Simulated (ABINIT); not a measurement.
Crystal: TiAs.

```
As Ti
1.0
     3.68019    0.00000    0.00000
    -1.84009    3.18714    0.00000
     0.00000    0.00000    6.02367
As Ti
2 2
Direct
  0.33333 0.66667 0.25000
  0.66667 0.33333 0.75000
  0.00000 0.00000 0.00000
  0.00000 0.00000 0.50000
```

The cell is a database's computed one.

Program: ABINIT 10.8.3 (patched build). Alike in all runs: task band structure; potentials or basis JTH PAW PBE v2.0; no spin polarisation; cell as given; k mesh 8 × 8 × 5; cutoff (eV) 490; smearing fermi-dirac 0.05 eV.

Problem. Order these runs on this cell by their pressure, lowest first.
A. level LDA
B. level SCAN
C. level BLYP

Solution. A (-6.4 GPa), B (-2.3 GPa), C (6.8 GPa).

Caveats: the PAW data sets were made with another functional, which shifts forces and pressure a little.

Timing: 3 timed runs behind this (inputs of 4 atoms) needed 3.3 to 9.7 min of wall time each, on one thread of Arm Neoverse V2. The hosts were shared, so the times are rough.
